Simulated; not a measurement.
## SrAg$_{5}$: enthalpy against pressure

SrAg$_{5}$, P6/mmm, a = 5.601 Å, c = 4.598 Å. The structure is a COD entry; whether it is the stable form wasn't checked. The program: PBEsol, PAW, 420 eV, Γ-centred 6×6×8 mesh on 6 atoms, Gaussian smearing 0.10 eV; no spin polarisation. Cell and atoms are relaxed at each pressure, and no other structure is tried, so the rows at high pressure may lie past a change of phase. y is the enthalpy over the state at zero pressure; there V0 = 20.822 Å³/atom. The pressures are the targets, met within 0.05 GPa.

```
P (GPa) y (eV/atom)
   -1.0      -0.1308
    0.0       0.0000
    1.0       0.1291
    4.0       0.5075
   12.0       1.4645
   25.0       2.9084
   50.0            ?
   90.0       9.0966
```

Fit y = c1 P + c2 P² + c3 P³ to the other rows, say what c1 and c2 mean, and predict the missing value.

Least squares on the rows shown. y = 0.12847 P − 0.00055616 P² + 2.7968×10⁻⁶ P³. Since dH/dP = V, c1 is V0: 0.12847 eV/GPa × 160.2 = 20.581 Å³ against 20.822; c2 = −V0/(2B0) gives B0 = 115 GPa, where a Birch–Murnaghan fit to the volumes of the same runs (not shown) gives 77 GPa: a cubic over this range folds the higher terms into c2. Above P = −c2/(3 c3) = 66 GPa the cubic's slope, the volume, would rise with pressure, so the form fails there. At P = 50.0 the fit asked for gives 5.3827 eV/atom. The run gave 5.4437 eV/atom, so the fit is 0.0610 eV/atom too low, 0.66 % of the span of the series, against an rms of 0.0015 eV/atom on the fitted rows. With a term in P⁴ added, a fit to the same known rows predicts 5.5136 eV/atom, which misses by about as much or more on the other side: the known rows don't fix the higher terms.

The mesh isn't the same in all rows (6×6×8, 12×12×8, 12×12×10).

Time and hardware: 8 of the runs behind this (inputs of 6 atoms) took 53 s to 3.5 min of wall time each (median 79 s), on one thread of Arm Neoverse V1 or Arm Neoverse V2. For example: PBEsol cell relaxation, 94 s. Launch command: `dft run input.yaml --threads 1 --pin off --max-ram 2560MiB --backend cpu --events-out ev --progress --plain --runs-dir out`. The hosts were shared, so the times are rough. The program was a development build.
